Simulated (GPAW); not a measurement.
# TiMo (Cmmm) in GPAW: tuning density mixer

Aim: find the choice of density mixer that runs TiMo fastest, at LDA. This setting moves, with any that are tied to it; all else stays.

Everything below comes from runs of GPAW 26.7.0. Logs are shortened: lines on timing, memory, paths and dates and some standing lists are left out, and cuts for length are marked. The log counts tension as positive stress, the text compression.

**1. Starting point**

It takes space group Cmmm (No. 65, orthorhombic). The conventional cell has a = 3.187 Å, b = 4.721 Å, c = 4.251 Å, α = 90.00°, β = 90.00°, γ = 90.00°. Around Mo (site symmetry mmm) lie 4 Ti at 2.66 Å and 4 Mo at 2.85 Å. Around Ti (site symmetry mmm) lie 4 Mo at 2.66 Å and 4 Ti at 2.85 Å.

The cell comes from a database or a generator and needn't be the stable form of this composition.

**2. With density mixer default**

Input file run.py:

```python
from ase import Atoms
from ase.dft.bandgap import bandgap
from ase.io import write
from ase.units import GPa
from gpaw import GPAW, PW

atoms = Atoms(['Mo', 'Ti'],
              cell=[[1.593572, -2.3604228448, 0.0],
                    [1.593572, 2.3604228448, 0.0],
                    [0.0, 0.0, 4.2507215034]],
              scaled_positions=[[0.0, 0.0, 0.0],
                                [0.5, 0.5, 0.5]],
              pbc=True)

calc = GPAW(mode=PW(600),
            xc='LDA',
            kpts={'size': (8, 8, 5), 'gamma': True},
            occupations={'name': 'fermi-dirac', 'width': 0.05},
            nbands=26,
            convergence={'density': 1e-05, 'energy': 1e-05},
            maxiter=100,
            txt='gpaw.txt')
atoms.calc = calc
energy = atoms.get_potential_energy()
forces = atoms.get_forces()
stress = atoms.get_stress()
calc.write('gs.gpw')
write('result.traj', atoms)
print(f'Energy: {energy:.6f} eV')
print('Forces (eV/A):')
print(forces.round(4))
print('Stress (GPa):', (stress / GPa).round(3))
print('Fermi level:', round(calc.get_fermi_level(), 4), 'eV')
print(f'Gap: {bandgap(calc)[0]:.4f} eV, direct: {bandgap(calc, direct=True)[0]:.4f} eV')
```

Potentials or basis: the program's PAW data sets (release 1.2.1) made for this functional, pw.

Command:

```bash
> OMP_NUM_THREADS=1 python run.py
```

Wall time 62 s (1 thread of Arm Neoverse N1, host not shared); peak memory 0.18 GiB.

It converged, with:

```
Free energy            : -20.1489 eV
Pressure               : -12.0 GPa
Band gap on the k mesh : none (metal or under the smearing width)
```

**3. With density mixer pulay**

run.py, as its differences from that of step 2:

```diff
@@ -20,2 +20,3 @@
             convergence={'density': 1e-05, 'energy': 1e-05},
+            mixer={'backend': 'pulay'},
             maxiter=100,
```

Potentials or basis: the program's PAW data sets (release 1.2.1) made for this functional, pw.

Command:

```bash
> OMP_NUM_THREADS=1 python run.py
```

Run time: 75 s. Hardware: 1 thread of Arm Neoverse N1, host not shared; peak memory 0.18 GiB.

Results (log left out):

```yaml
Free_energy: -20.1489 eV
Pressure: -12.0 GPa
Band_gap_on_the_k_mesh: none (metal or under the smearing width)
```

**4. With density mixer pulay beta=0.02 nmaxold=8 weight=100.0**

run.py, as its differences from that of step 3:

```diff
@@ -20,3 +20,3 @@
             convergence={'density': 1e-05, 'energy': 1e-05},
-            mixer={'backend': 'pulay'},
+            mixer={'backend': 'pulay', 'beta': 0.02, 'nmaxold': 8, 'weight': 100.0},
             maxiter=100,
```

Command:

```bash
> OMP_NUM_THREADS=1 python run.py
```

Run time: 91 s. Hardware: 1 thread of Arm Neoverse N1, host not shared; peak memory 0.17 GiB.

The run converged. Its results:

| Item | Value |
| --- | --- |
| Free energy | -20.1489 eV |
| Pressure | -12.0 GPa |
| Band gap on the k mesh | none (metal or under the smearing width) |

**5. With density mixer pulay beta=0.25 nmaxold=5 weight=1.0**

run.py, as its differences from that of step 4:

```diff
@@ -20,3 +20,3 @@
             convergence={'density': 1e-05, 'energy': 1e-05},
-            mixer={'backend': 'pulay', 'beta': 0.02, 'nmaxold': 8, 'weight': 100.0},
+            mixer={'backend': 'pulay', 'beta': 0.25, 'nmaxold': 5, 'weight': 1.0},
             maxiter=100,
```

Command:

```bash
> OMP_NUM_THREADS=1 python run.py
```

It took 70 s on 1 thread of Arm Neoverse N1, host not shared; peak memory 0.17 GiB.

It converged, with:

```yaml
Free_energy: -20.1489 eV
Pressure: -12.0 GPa
Band_gap_on_the_k_mesh: none (metal or under the smearing width)
```

**6. With density mixer msr1 nmaxold=20**

run.py, as its differences from that of step 5:

```diff
@@ -20,3 +20,3 @@
             convergence={'density': 1e-05, 'energy': 1e-05},
-            mixer={'backend': 'pulay', 'beta': 0.25, 'nmaxold': 5, 'weight': 1.0},
+            mixer={'backend': 'msr1', 'nmaxold': 20},
             maxiter=100,
```

Potentials or basis: the program's PAW data sets (release 1.2.1) made for this functional, pw.

Command:

```bash
> OMP_NUM_THREADS=1 python run.py
```

Wall time 62 s (1 thread of Arm Neoverse N1, host not shared); peak memory 0.18 GiB.

The run converged. Its results:

* Free energy: -20.1489 eV
* Pressure: -12.0 GPa
* Band gap on the k mesh: none (metal or under the smearing width)

**7. With density mixer msr1 beta=0.15**

run.py, as its differences from that of step 6:

```diff
@@ -20,3 +20,3 @@
             convergence={'density': 1e-05, 'energy': 1e-05},
-            mixer={'backend': 'msr1', 'nmaxold': 20},
+            mixer={'backend': 'msr1', 'beta': 0.15},
             maxiter=100,
```

Command:

```bash
> OMP_NUM_THREADS=1 python run.py
```

Run time: 62 s. Hardware: 1 thread of Arm Neoverse N1, host not shared; peak memory 0.18 GiB.

It converged, with:

| Quantity | Value |
| --- | --- |
| Free energy | -20.1489 eV |
| Pressure | -12.0 GPa |
| Band gap on the k mesh | none (metal or under the smearing width) |

**8. With density mixer pulay beta=0.15 nmaxold=20 weight=50.0**

run.py, as its differences from that of step 7:

```diff
@@ -20,3 +20,3 @@
             convergence={'density': 1e-05, 'energy': 1e-05},
-            mixer={'backend': 'msr1', 'beta': 0.15},
+            mixer={'backend': 'pulay', 'beta': 0.15, 'nmaxold': 20, 'weight': 50.0},
             maxiter=100,
```

Command:

```bash
> OMP_NUM_THREADS=1 python run.py
```

It took 70 s on 1 thread of Arm Neoverse N1, host not shared; peak memory 0.17 GiB.

The run converged. Its results:

```yaml
Free_energy: -20.1489 eV
Pressure: -12.0 GPa
Band_gap_on_the_k_mesh: none (metal or under the smearing width)
```

**9. With density mixer msr1 weight=1.0**

run.py, as its differences from that of step 8:

```diff
@@ -20,3 +20,3 @@
             convergence={'density': 1e-05, 'energy': 1e-05},
-            mixer={'backend': 'pulay', 'beta': 0.15, 'nmaxold': 20, 'weight': 50.0},
+            mixer={'backend': 'msr1', 'weight': 1.0},
             maxiter=100,
```

Potentials or basis: the program's PAW data sets (release 1.2.1) made for this functional, pw.

Command:

```bash
> OMP_NUM_THREADS=1 python run.py
```

Wall time 64 s (1 thread of Arm Neoverse N1, host not shared); peak memory 0.17 GiB.

It converged, with:

- Free energy: -20.1489 eV
- Pressure: -12.0 GPa
- Band gap on the k mesh: none (metal or under the smearing width)

**10. With density mixer msr1 weight=100.0 beta=0.02**

run.py, as its differences from that of step 9:

```diff
@@ -20,3 +20,3 @@
             convergence={'density': 1e-05, 'energy': 1e-05},
-            mixer={'backend': 'msr1', 'weight': 1.0},
+            mixer={'backend': 'msr1', 'weight': 100.0, 'beta': 0.02},
             maxiter=100,
```

Potentials or basis: the program's PAW data sets (release 1.2.1) made for this functional, pw.

Command:

```bash
> OMP_NUM_THREADS=1 python run.py
```

gpaw.txt:

```text
__  _  _
 | _ |_)|_||  |
 |__||  | ||/\| - 26.7.0

Input parameters:
  mode=PW(ecut=600.0),
  convergence={'density': 1e-05, 'energy': 1e-05},
  kpts=MonkhorstPack(size=(8, 8, 5), gamma=True),
  maxiter=100,
  mixer=MSR1(name='msr1', nmaxold=10, beta=0.02, reg=0.005, gb_scale=1.0, max_A=0.75, trust_scale=1.0, soft_lim=4.0, hard_lim=6.0, weight=100.0, sigma=0.015, g_ss=None),
  nbands=26,
  occupations=Occupations(name='fermi-dirac', width=0.05),
  xc=XC(name='LDA')

Diagonalizing LCAO Hamiltonian
Converting LCAO to pw mode

           Ti

       Mo

Atoms  # Å, Bohr magnetons
|   | symbol |        x |        y |        z |    initial magnetic moments |
|---|--------|----------|----------|----------|-----------------------------|
| 0 |     Mo | 0.000000 | 0.000000 | 0.000000 | ( 0.0000,  0.0000,  0.0000) |
| 1 |     Ti | 1.593572 | 0.000000 | 2.125361 | ( 0.0000,  0.0000,  0.0000) |

Unit cell  # Å
| periodic |        x |         y |        z |  lengths |     angles |
|----------|----------|-----------|----------|----------|------------|
|      yes | 1.593572 | -2.360423 | 0.000000 | 2.847994 |  90.000000 |
|      yes | 1.593572 |  2.360423 | 0.000000 | 2.847994 |  90.000000 |
|      yes | 0.000000 |  0.000000 | 4.250722 | 4.250722 | 111.951743 |

Number of symmetries: 8
Symmetry operations  # r_c * U_cc + t_c -> r_c
|   | kind |            matrix            |
|---|------|------------------------------|
| 0 |  E   |  1, 0, 0,  0, 1, 0,  0, 0, 1 |
| 1 |  σ   |  1, 0, 0,  0, 1, 0,  0, 0,-1 |
| 2 |  σ   |  0, 1, 0,  1, 0, 0,  0, 0, 1 |
| 3 |  C2  |  0, 1, 0,  1, 0, 0,  0, 0,-1 |
| 4 |  σ   |  0,-1, 0, -1, 0, 0,  0, 0, 1 |
| 5 |  C2  |  0,-1, 0, -1, 0, 0,  0, 0,-1 |
| 6 |  C2  | -1, 0, 0,  0,-1, 0,  0, 0, 1 |
| 7 |  i   | -1, 0, 0,  0,-1, 0,  0, 0,-1 |

BZ-sampling:
  Number of BZ points: 320
  Number of IBZ points: 63

  Monkhorst-Pack size: [8, 8, 5]
  Monkhorst-Pack shift: [0.0625, 0.0625, 0.0]

K-points  # in reciprocal-cell coordinates
|     |                                coordinates |     weight |
|-----|--------------------------------------------|------------|
|   0 | (  0.00000000,   0.00000000,   0.00000000) | 0.00312500 |
|   1 | (  0.00000000,   0.00000000,   0.20000000) | 0.00625000 |
|   2 | (  0.00000000,   0.00000000,   0.40000000) | 0.00625000 |
|   3 | (  0.12500000,  -0.12500000,   0.00000000) | 0.00625000 |
|   4 | (  0.12500000,  -0.12500000,   0.20000000) | 0.01250000 |
|   5 | (  0.12500000,  -0.12500000,   0.40000000) | 0.01250000 |
|   6 | (  0.12500000,   0.00000000,   0.00000000) | 0.01250000 |
|   7 | (  0.12500000,   0.00000000,   0.20000000) | 0.02500000 |
|   8 | (  0.12500000,   0.00000000,   0.40000000) | 0.02500000 |
|   9 | (  0.12500000,   0.12500000,   0.00000000) | 0.00625000 |
| ... |                                            |            |
|  62 | (  0.50000000,   0.50000000,   0.40000000) | 0.00625000 |

Plane wave coefficients: 1083
Cutoff: 600.0 eV

Spin-components: 1 (collinear spins)
Bands:           26
Projectors:      12
Spin-degeneracy: 2
Datatype:        complex128

Parallelization:
  kpt:    1
  domain: 1
  band:   1

Density:
  Valence electrons: 26.0
  Components: 1
  Grid points: [18 18 25]
  Charge: 0.0  # |e|

Potential:
  Grid points: [18 18 25]

species:
  Mo:
    name:    Molybdenum
    Z:       42.0
    valence: 14
    core:    28
    charge:  0.0  # [|e|]
    compensation charges:
      type: gauss
      rc: 0.38  # [Å]
      lmax: 2
    cutoffs:
      filter: 2.16  # [Å]
      core: 1.42  # [Å]
    projectors
    | kind |    occ | energy [eV] | rcut [Å] |
    |------|--------|-------------|----------|
    |   4s |  2.000 |     -64.384 |    1.238 |
    |   5s |  1.000 |      -4.319 |    1.238 |
    |   4p |  6.000 |     -38.595 |    1.296 |
    |   5p |  0.000 |      -1.161 |    1.296 |
    |   4d |  5.000 |      -3.933 |    1.296 |
    |    d |        |      23.278 |    1.296 |

    Using partial waves for Mo as LCAO basis

  Ti:
    name:    Titanium
    Z:       22.0
    valence: 12
    core:    10
    charge:  0.0  # [|e|]
    compensation charges:
      type: gauss
      rc: 0.38  # [Å]
      lmax: 2
    cutoffs:
      filter: 2.23  # [Å]
      core: 1.02  # [Å]
    projectors
    | kind |    occ | energy [eV] | rcut [Å] |
    |------|--------|-------------|----------|
    |   3s |  2.000 |     -62.257 |    1.270 |
    |   4s |  2.000 |      -4.593 |    1.270 |
    |   3p |  6.000 |     -38.791 |    1.058 |
    |   4p |  0.000 |      -1.536 |    1.058 |
    |   3d |  2.000 |      -4.463 |    1.058 |
    |    d |        |      22.748 |    1.058 |

    Using partial waves for Ti as LCAO basis

Reference energy: -133193.762097  # eV

eigensolver:
  PPCG
  Converge bands: occupied
  niter=2

density mixing:
  MSR1-Mixer
  Pratt-step length: 0.02
  Maximum mixing coefficient: 0.75
  Old densities: 10
  SVD Regularization: 0.005
  Good broyden scale: 1.0
  Trust region scale: 1.0
  Backstep threshold: 4.0
  History deletion threshold: 6.0
  Fourier metric: weight=100.0, sigma=0.015

occupation numbers:
  Fermi-Dirac:
    width: 0.0500  # eV

poisson solver:
  ecut: 4800.0  # eV

xc functional:
  name: None

convergence criteria:
- Maximum integral of absolute [dens]ity change: 1e-05 electrons / valence electron
- Maximum [total energy] change in last 3 cyles: 1e-05 eV / valence electron
- Maximum integral of absolute [eigenst]ate change: 4e-08 eV^2 / valence electron
maximum number of iterations: 100

SCF iterations
|iter     | |      energy | eigst |  dens |
|---------|-|-------------|-------|-------|
|iter:   1| |  -21.950234 | +0.26 |       |
|iter:   2| |  -21.600073 | -1.94 | -0.99 |
|iter:   3| |  -20.412936 | -1.66 | -1.06 |
|iter:   4| |  -20.153671 | -1.89 | -1.39 |
|iter:   5| |  -20.138108 | -3.04 | -1.81 |
|iter:   6| |  -20.139520 | -3.54 | -2.08 |
|iter:   7| |  -20.138882 | -4.31 | -2.49 |
|iter:   8| |  -20.138921 | -5.80 | -3.33 |
|iter:   9| |  -20.138921c| -7.15 | -3.86 |
|iter:  10| |  -20.138921c| -8.17c| -4.56 |
|iter:  11| |  -20.138921c| -8.25c| -5.23c|

Converged in 11 steps
Energy contributions relative to reference atoms: (reference = -133193.762097)

Energy contributions:
  Kinetic:         -10.611671
  Coulomb:           5.702148
  Zero:             -0.215885
  External:          0.000000
  Xc:              -15.003512
  Entropy:          -0.020002
  Spinorbit:         0.000000
  ----------------------------
  Free energy:     -20.148921
  Extrapolated:    -20.138921

dipole moment: (-11.922430, -0.000000, -15.901047)  # |e|*Ang

Fermi level: 10.598
Eigenvalues  # (at kpt = [0.000, 0.000, 0.000])
| band index |      eig [eV] | occ [0-2] |
|------------|---------------|-----------|
|          0 |       -49.677 |     2.000 |
|        ... |               |           |
|          5 |       -21.533 |     2.000 |
|          6 |       -21.529 |     2.000 |
|          7 |       -21.469 |     2.000 |
|          8 |         4.307 |     2.000 |
|          9 |         6.807 |     2.000 |
|         10 |         8.821 |     2.000 |
[... 8 lines left out ...]
|         19 |        16.020 |     0.000 |
|         20 |        22.402 |     0.000 |
|        ... |               |           |
|         25 |        32.654 |     0.000 |

No gap
No difference between direct/indirect transitions

Forces  # eV/Ang
|       x |       y |       z |
|---------|---------|---------|
| 0.00000 | 0.00000 | 0.00000 |  # Mo   0
| 0.00000 | 0.00000 | 0.00000 |  # Ti   1

Stress tensor  # eV/Ang^3
|        x |        y |        z |
|----------|----------|----------|
| 0.083585 | 0.000000 | 0.000000 |
| 0.000000 | 0.072175 | 0.000000 |
| 0.000000 | 0.000000 | 0.068296 |

# Writing to gs.gpw (mode='')
```

It took 62 s on 1 thread of Arm Neoverse N1, host not shared; peak memory 0.18 GiB.

What came out:

```yaml
Free_energy: -20.1489 eV
Pressure: -12.0 GPa
Band_gap_on_the_k_mesh: none (metal or under the smearing width)
```

**11. The series at a glance**

| density mixer | energy less the last converged row (meV/atom) | SCF cycles | wall time (s) | peak memory (GiB) |
| --- | --- | --- | --- | --- |
| default | 0.00 | 11 | 62 | 0.18 |
| pulay | 0.00 | 14 | 75 | 0.18 |
| pulay beta=0.02 nmaxold=8 weight=100.0 | 0.00 | 17 | 91 | 0.17 |
| pulay beta=0.25 nmaxold=5 weight=1.0 | 0.00 | 13 | 70 | 0.17 |
| msr1 nmaxold=20 | 0.00 | 11 | 62 | 0.18 |
| msr1 beta=0.15 | 0.00 | 11 | 62 | 0.18 |
| pulay beta=0.15 nmaxold=20 weight=50.0 | 0.00 | 13 | 70 | 0.17 |
| msr1 weight=1.0 | 0.00 | 12 | 64 | 0.17 |
| msr1 weight=100.0 beta=0.02 | 0.00 | 11 | 62 | 0.18 |

Fastest here: msr1 beta=0.15 (62 s), level within noise with default, pulay beta=0.25 nmaxold=5 weight=1.0, msr1 nmaxold=20, pulay beta=0.15 nmaxold=20 weight=50.0, msr1 weight=1.0, msr1 weight=100.0 beta=0.02; slowest of those that converged: pulay beta=0.02 nmaxold=8 weight=100.0 (91 s). These are single runs, one after another on one machine, so differences under about a fifth mean little.
